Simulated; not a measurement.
# CuPd (R-3m): notebook

One crystal, CuPd, is run at these levels: PBEsol; tasks: single point.

All numbers are computed with an electronic-structure code; they aren't measurements. Logs are shortened: lines on timing, memory, paths and dates and some standing lists are left out, and cuts for length are marked.

### Step 1. The crystal as given

Symmetry: R-3m, No. 166, trigonal system. The conventional cell has a = 2.709 Å, b = 2.709 Å, c = 12.657 Å, α = 90.00°, β = 90.00°, γ = 120.00°. Around Pd (site symmetry -3m) lie 6 Cu at 2.63 Å and 6 Pd at 2.71 Å. Cu (site symmetry -3m) has 6 Pd at 2.63 Å and 6 Cu at 2.71 Å as nearest neighbours.

The cell comes from a database or a generator and needn't be the stable form of this composition.

### Step 2. Single point, PBEsol, 12.60 Å³/atom (volume scaled by 0.94)

Input file input.yaml:

```yaml
crystal:
  lattice:
    - [1.3269244229, 0.7661001727, 4.132829516]
    - [-1.3269244229, 0.7661001727, 4.132829516]
    - [0.0, -1.5322003455, 4.132829516]
  atoms:
    - { symbol: Pd, position: [0.5, 0.5, 0.5] }
    - { symbol: Cu, position: [0.0, 0.0, 0.0] }
kpoints:
  mp_grid: { grid: [11, 11, 11] }
scf:
  occupations: { method: fermi_dirac, width: 0.05 }
hamiltonian:
  xc: pbesol
  pseudopotentials: { kind: all_electron, lapw: { basis_error: 0.0005 } }
output:
  forces: true
  stress: true
  eigenvalues: true
```

Potentials or basis: all-electron LAPW, scalar-relativistic.

Run with:

```console
$ dft run input.yaml --threads 1 --pin off --max-ram 3072MiB --backend cpu --events-out ev --progress --plain --runs-dir out
```

Log:

```text
Warning: RAYON_NUM_THREADS=1 ignored (pool sized by the plan → 1); use --threads N
LAPW: plane waves up to 9.199 Å⁻¹, error target 5.0e-4 eV per atom; small_component_spin mean_spin; Cu in spheres of 1.269 Å, 19 of its electrons in bands, Dirac shells []; Pd in spheres of 1.303 Å, 28 of its electrons in bands, Dirac shells [] (how accurate: hamiltonian.pseudopotentials.lapw.basis_error, Limitations)
Engine: dft, x86_64-unknown-linux-gnu
Pseudopotentials: kind: all_electron
Pseudopotential: Pd, LAPW, valence charge 28, lapw/all_electron/scalar/gaussian/Pd, Koelling and Harmon's equation, gaussian nucleus
Pseudopotential: Cu, LAPW, valence charge 19, lapw/all_electron/scalar/gaussian/Cu, Koelling and Harmon's equation, gaussian nucleus
Functional definition: PBEsol
  exchange = pbesol_x
  correlation = pbesol_c
Crystal: 2 atoms, lattice volume = 25.208 Å³
Basis set: ecut = 322.4159399561141 eV, 337 PW (Γ), FFT grids on a1−a3, a2−a3, a3, exchange–correlation at level 2
Bands: 29, of which v1, the nominal top of the filled ones, is band 24 counted from 1 (23 counted from 0)
Symmetry: 12 space group operations
Space group: R-3m (ITA 166), of the structure as read, at distance tolerance 2.9e-5 Å
k-points: 146 of 1331
Non-local potential: Pd, projectors of the file, none
Non-local potential: Cu, projectors of the file, none
Initial density: superposition of atomic densities (chi_scale 0.1, normalization cell, long waves kept (reshape's long-wave potential 0.00 eV rms))
Initial wavefunctions: plane waves of lowest kinetic energy (no species holds an atomic orbital)
Functional: x = pbesol(κ = 0.804, μ = 0.12345679012345678), c = pbesol(β = 0.046)
iter 1 solved again at ethr=4.54e-3 eV; its pass at ethr=1.00e-1 eV (dr2=2.13e0 eV) is discarded
SCF iter   1: F=—  HF=-182240.723721 eV  |F-HF|=—  |Δ(HF+E_count)|=         —  Δρ=7.47e-2  dr2=2.14e0  ethr=4.54e-3  ⟨swp⟩=2.0  Hψ=27778  notcnv=0
preconditioner: auto → Kerker (q_TF=auto, 3.027 Å⁻¹)  [metal: Δε(μ)=0.018 eV  Ē_g=11.815 eV  σ=0.050 eV  W_gap=0.09  n_scr=14 (ndim 8)  ℏωp=33.9 eV  f_vac=0.000  D(μ)=1.48/eV (n_scr^D=16)]
iter 2 solved again at ethr=1.27e-4 eV; its pass at ethr=4.54e-3 eV (dr2=5.97e-2 eV) is discarded
SCF iter   2: F=—  HF=-182239.412217 eV  |F-HF|=—  |Δ(HF+E_count)|=    1.31e0  Δρ=1.41e-2  dr2=5.97e-2  ethr=1.27e-4  ⟨swp⟩=2.0  Hψ=21283  notcnv=0
SCF iter   3: F=—  HF=-182238.591484 eV  |F-HF|=—  |Δ(HF+E_count)|=   8.21e-1  Δρ=1.60e-2  dr2=7.56e-2  ethr=1.27e-4  ⟨swp⟩=3.0  Hψ=13597  notcnv=0
SCF iter   4: F=—  HF=-182238.620728 eV  |F-HF|=—  |Δ(HF+E_count)|=         —  Δρ=1.71e-2  dr2=1.91e-1  ethr=1.27e-4  ⟨swp⟩=2.0  Hψ=11880  notcnv=0
the basis was enlarged: its passes take 683.5 KiB over the memory plan, 1 of 1 planned eigensolver slots
SCF iter   5: F=—  HF=-182238.550567 eV  |F-HF|=—  |Δ(HF+E_count)|=   7.02e-2  Δρ=5.58e-3  dr2=1.78e-2  ethr=1.27e-4  ⟨swp⟩=2.0  Hψ=11907  notcnv=0
SCF iter   6: F=—  HF=-182238.550397 eV  |F-HF|=—  |Δ(HF+E_count)|=   1.70e-4  Δρ=2.47e-3  dr2=4.81e-3  ethr=3.79e-5  ⟨swp⟩=2.0  Hψ=12148  notcnv=0
SCF iter   7: F=—  HF=-182238.548204 eV  |F-HF|=—  |Δ(HF+E_count)|=   2.19e-3  Δρ=7.44e-4  dr2=8.71e-5  ethr=1.02e-5  ⟨swp⟩=2.0  Hψ=12028  notcnv=0
SCF iter   8: F=—  HF=-182238.548121 eV  |F-HF|=—  |Δ(HF+E_count)|=   8.32e-5  Δρ=2.69e-4  dr2=4.65e-5  ethr=1.85e-7  ⟨swp⟩=2.0  Hψ=12030  notcnv=0
SCF iter   9: F=—  HF=-182238.548111 eV  |F-HF|=—  |Δ(HF+E_count)|=   1.01e-5  Δρ=8.46e-5  dr2=4.72e-6  ethr=9.89e-8  ⟨swp⟩=2.0  Hψ=12030  notcnv=0
SCF iter  10: F=—  HF=-182238.548110 eV  |F-HF|=—  |Δ(HF+E_count)|=   9.03e-7  Δρ=2.49e-5  dr2=2.13e-7  ethr=1.00e-8  ⟨swp⟩=2.0  Hψ=12030  notcnv=0
SCF iter  11: F=—  HF=-182238.548110 eV  |F-HF|=—  |Δ(HF+E_count)|=   8.09e-8  Δρ=1.10e-5  dr2=4.24e-8  ethr=4.54e-10  ⟨swp⟩=2.0  Hψ=12030  notcnv=0
SCF iter  12: F=-182238.548110 eV  HF=-182238.548110 eV  |F-HF|=2.14e-8  |Δ(HF+E_count)|=   3.00e-8  Δρ=2.80e-6  dr2=2.32e-9  ethr=9.03e-11  ⟨swp⟩=2.0  Hψ=12030  notcnv=0
SCF 1 converged in 12 iterations: F = -182238.548110 eV  dr2 = 2.32e-9
SCF converged after 12 iterations
Free energy (F): -182238.548110 eV
Harris-Foulkes:  -182238.548110 eV  (|F-HF|=2.14e-8)
Internal energy: -182238.542590 eV  (E = F + TS)
E sigma→0 (E₀):  -182238.545350 eV
Entropy (-TS):   -0.005520 eV (-2.760 meV/atom)
Fermi energy:    20.392531 eV
--- Per-component energies (eV) ---
  E_band       = -3453.894116
  E_kinetic    = 188986.299760
  E_xc         = -5660.329070
  E_electrostatic = -365564.513280  (all electrons and nuclei)
  E_smearing   = -0.005520  (= −TS)
  E_closure    = 0.000000  (closes the sum)
  E_atoms      = -182229.607671  (free atoms, spherical and without spin; not in F)
  Σ components = -182238.548110   (vs F -182238.548110, Δ=0.00e0)
  Basis errors (estimates in eV, not in F): energy 1.2e-4 per atom: plane waves 1.0e-4 (5.2e-5 summed), levels above the bands 1.4e-104, relativity 1.4e-8, radial functions 1.6e-5, core shells 3.0e-7; eigenvalues (radial functions only) 5.1e-7; not estimated: angular momenta, meshes, grids; target (lapw.basis_error) 5.0e-4; muffin-tin radii Cu 1.269 Å, Pd 1.303 Å
--- Forces (eV/Å), atoms counted from 1 ---
  atom   1  Pd     0.00000000     0.00000000    -0.00000000
  atom   2  Cu    -0.00000000     0.00000000     0.00000000
  max |Σ_I F_I| component: 3.29e-31 eV/Å
--- Stress (GPa, compression-positive) ---
        7.452875      -0.000000      -0.000000
       -0.000000       7.452875      -0.000000
        0.000000      -0.000000       9.116112
  P = ⅓ Tr σ = 8.0073 GPa (80.073 kbar)
--- Band table (eV; the first three rows and the last of 146) ---
  k-point 0: bands = ["-304.2106", "-304.2106", "-304.1799", "-304.1724", "-304.1724", "-91.3497", "-63.8968", "-48.9142", "-48.8421", "-48.8421", "-29.6062", "-29.4317", "-29.4317", "11.8432", "14.8297", "17.1033", "17.1033", "17.6534", "17.6534", "17.8826", "18.7875", "18.7875", "19.9798", "19.9798", "20.8693", "27.3439", "37.5880", "40.2972", "40.5812"]
  k-point 1: bands = ["-304.2106", "-304.2106", "-304.1799", "-304.1724", "-304.1724", "-91.3493", "-63.8920", "-48.9137", "-48.8464", "-48.8432", "-29.6013", "-29.4695", "-29.4408", "12.1178", "15.0318", "16.9749", "17.2681", "17.5287", "17.7205", "17.9354", "18.6974", "18.8235", "19.0447", "19.9093", "22.0577", "27.4404", "37.5085", "38.8294", "39.9887"]
  k-point 2: bands = ["-304.2106", "-304.2106", "-304.1799", "-304.1724", "-304.1724", "-91.3481", "-63.8792", "-48.9122", "-48.8578", "-48.8461", "-29.5880", "-29.5705", "-29.4652", "12.8943", "15.5196", "16.7157", "17.1277", "17.6499", "17.9501", "18.0377", "18.1478", "18.6009", "18.9670", "19.7190", "23.6316", "27.8458", "34.5765", "38.2615", "38.8131"]
  k-point 145: bands = ["-304.2106", "-304.2106", "-304.1799", "-304.1724", "-304.1724", "-91.3493", "-63.8921", "-48.9130", "-48.8464", "-48.8432", "-29.6047", "-29.4696", "-29.4409", "14.0958", "14.3422", "16.9383", "17.1101", "17.6108", "17.7219", "18.0237", "18.1091", "18.5011", "18.6717", "19.3274", "19.5714", "34.5407", "37.0094", "37.9502", "39.5138"]
```

Wall time 52 s (1 thread of AMD EPYC 7R43 (Zen 3), shared host); peak memory 0.66 GiB.

Results:

| Quantity | Value |
| --- | --- |
| Free energy | -182238.5481 eV |
| Pressure | 8.0 GPa |
| Band gap on the k mesh | none (metal or under the smearing width) |

### Step 3. Single point, PBEsol, 12.87 Å³/atom (volume scaled by 0.96)

input.yaml: that of step 2 with these lines changed.

```diff
@@ -2,5 +2,5 @@
   lattice:
-    - [1.3269244229, 0.7661001727, 4.132829516]
-    - [-1.3269244229, 0.7661001727, 4.132829516]
-    - [0.0, -1.5322003455, 4.132829516]
+    - [1.336269269, 0.7714954221, 4.1619349081]
+    - [-1.336269269, 0.7714954221, 4.1619349081]
+    - [0.0, -1.5429908443, 4.1619349081]
   atoms:
```

Potentials or basis: all-electron LAPW, scalar-relativistic.

Run with:

```console
$ dft run input.yaml --threads 1 --pin off --max-ram 3072MiB --backend cpu --events-out ev --progress --plain --runs-dir out
```

Wall time 51 s (1 thread of AMD EPYC 7R43 (Zen 3), shared host); peak memory 0.68 GiB.

Results (log left out):

* Free energy: -182238.5672 eV
* Pressure: 3.5 GPa
* Band gap on the k mesh: none (metal or under the smearing width)

### Step 4. Single point, PBEsol, 13.14 Å³/atom (volume scaled by 0.98)

input.yaml: that of step 3 with these lines changed.

```diff
@@ -2,5 +2,5 @@
   lattice:
-    - [1.336269269, 0.7714954221, 4.1619349081]
-    - [-1.336269269, 0.7714954221, 4.1619349081]
-    - [0.0, -1.5429908443, 4.1619349081]
+    - [1.3454852103, 0.7768162483, 4.1906388145]
+    - [-1.3454852103, 0.7768162483, 4.1906388145]
+    - [0.0, -1.5536324968, 4.1906388145]
   atoms:
```

Run with:

```console
$ dft run input.yaml --threads 1 --pin off --max-ram 3072MiB --backend cpu --events-out ev --progress --plain --runs-dir out
```

Run time: 50 s. Hardware: 1 thread of AMD EPYC 7R43 (Zen 3), shared host; peak memory 0.68 GiB.

It converged, with:

- Free energy: -182238.5720 eV
- Pressure: -0.5 GPa
- Band gap on the k mesh: none (metal or under the smearing width)

### Step 5. Single point, PBEsol, 13.41 Å³/atom

input.yaml: that of step 4 with these lines changed.

```diff
@@ -2,5 +2,5 @@
   lattice:
-    - [1.3454852103, 0.7768162483, 4.1906388145]
-    - [-1.3454852103, 0.7768162483, 4.1906388145]
-    - [0.0, -1.5536324968, 4.1906388145]
+    - [1.3545766024, 0.782065166, 4.2189548006]
+    - [-1.3545766024, 0.782065166, 4.2189548006]
+    - [0.0, -1.5641303321, 4.2189548006]
   atoms:
```

Run with:

```console
$ dft run input.yaml --threads 1 --pin off --max-ram 3072MiB --backend cpu --events-out ev --progress --plain --runs-dir out
```

It took 41 s on 1 thread of AMD EPYC 7R43 (Zen 3), shared host; peak memory 0.7 GiB.

The run converged. Its results:

```yaml
Free_energy: -182238.5642 eV
Pressure: -4.0 GPa
Band_gap_on_the_k_mesh: none (metal or under the smearing width)
```

### Step 6. Single point, PBEsol, 13.68 Å³/atom (volume scaled by 1.02)

input.yaml: that of step 5 with these lines changed.

```diff
@@ -2,5 +2,5 @@
   lattice:
-    - [1.3545766024, 0.782065166, 4.2189548006]
-    - [-1.3545766024, 0.782065166, 4.2189548006]
-    - [0.0, -1.5641303321, 4.2189548006]
+    - [1.3635475698, 0.7872445565, 4.2468957129]
+    - [-1.3635475698, 0.7872445565, 4.2468957129]
+    - [0.0, -1.574489113, 4.2468957129]
   atoms:
```

Potentials or basis: all-electron LAPW, scalar-relativistic.

Run with:

```console
$ dft run input.yaml --threads 1 --pin off --max-ram 3072MiB --backend cpu --events-out ev --progress --plain --runs-dir out
```

Run time: 46 s. Hardware: 1 thread of AMD EPYC 7R43 (Zen 3), shared host; peak memory 0.66 GiB.

It converged, with:

| Property | Result |
| --- | --- |
| Free energy | -182238.5455 eV |
| Pressure | -7.1 GPa |
| Band gap on the k mesh | none (metal or under the smearing width) |

### Step 7. Single point, PBEsol, 13.94 Å³/atom (volume scaled by 1.04)

input.yaml: that of step 6 with these lines changed.

```diff
@@ -2,5 +2,5 @@
   lattice:
-    - [1.3635475698, 0.7872445565, 4.2468957129]
-    - [-1.3635475698, 0.7872445565, 4.2468957129]
-    - [0.0, -1.574489113, 4.2468957129]
+    - [1.3724020229, 0.7923566773, 4.2744737305]
+    - [-1.3724020229, 0.7923566773, 4.2744737305]
+    - [0.0, -1.5847133548, 4.2744737305]
   atoms:
```

Run with:

```console
$ dft run input.yaml --threads 1 --pin off --max-ram 3072MiB --backend cpu --events-out ev --progress --plain --runs-dir out
```

It took 45 s on 1 thread of AMD EPYC 7R43 (Zen 3), shared host; peak memory 0.7 GiB.

Results (log left out):

```
Free energy            : -182238.5170 eV
Pressure               : -9.8 GPa
Band gap on the k mesh : none (metal or under the smearing width)
```

### Step 8. Single point, PBEsol, 14.21 Å³/atom (volume scaled by 1.06)

input.yaml: that of step 7 with these lines changed.

```diff
@@ -2,5 +2,5 @@
   lattice:
-    - [1.3724020229, 0.7923566773, 4.2744737305]
-    - [-1.3724020229, 0.7923566773, 4.2744737305]
-    - [0.0, -1.5847133548, 4.2744737305]
+    - [1.3811436728, 0.7974036712, 4.3017004119]
+    - [-1.3811436728, 0.7974036712, 4.3017004119]
+    - [0.0, -1.5948073425, 4.3017004119]
   atoms:
```

Run with:

```console
$ dft run input.yaml --threads 1 --pin off --max-ram 3072MiB --backend cpu --events-out ev --progress --plain --runs-dir out
```

It took 44 s on 1 thread of AMD EPYC 7R43 (Zen 3), shared host; peak memory 0.67 GiB.

It converged, with:

- Free energy: -182238.4800 eV
- Pressure: -12.2 GPa
- Band gap on the k mesh: none (metal or under the smearing width)
